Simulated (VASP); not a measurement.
Runs of VASP 6.6.1 on LaAs2Ru2. Symmetry: I4/mmm, No. 139, tetragonal system. Conventional cell: a = 4.181 Å, b = 4.181 Å, c = 10.928 Å, α = 90.00°, β = 90.00°, γ = 90.00°. La (site symmetry 4/mmm) is surrounded by 8 As at 3.32 Å and 8 Ru at 3.44 Å. As (site symmetry 4mm) has 4 Ru at 2.42 Å as nearest neighbours. Around Ru (site symmetry -4m2) lie 4 As at 2.42 Å. The cell is a database's computed one.

```csv
potentials or basis,k mesh,cutoff (eV),gap on the mesh (eV),pressure (GPa),largest force (eV/Å)
"VASP PAW PBE potentials, release 64 (La, As, Ru)",11 × 11 × 11,500,none,-3.4,0.14
"VASP PAW PBE potentials, release 64 (La, As_d, Ru_sv)",11 × 11 × 11,600,none,-3.6,0.08
"VASP PAW PBE potentials, release 64 (La, As, Ru_pv)",11 × 11 × 11,700,none,(a),0.13
"VASP PAW PBE potentials, release 64 (La, As, Ru_pv)",16 × 16 × 16,520,none,-3.4,0.13
```

Alike in all rows: task electric field gradients; level PBEsol; no spin polarisation; cell as given; smearing fermi-dirac 0.05 eV.

Problem. Fill in the values left out.

Solution. (a) -3.3.

Caveats: the PAW data sets were made with another functional, which shifts forces and pressure a little.

A k mesh can miss the band edges, and the runs leave out spin-orbit coupling on As, La, Ru.

A gap of «none» marks a metal or a gap under the smearing width.

The runs don't all hold the same shells in valence.

Time and hardware: 4 timed runs behind this (inputs of 5 atoms) needed 5.1 to 18 min of wall time each, on one MPI rank of Intel Xeon 6975P-C (Granite Rapids). Launch command: `mpirun -np 1 vasp_std > vasp.out`. The hosts were shared with other jobs.
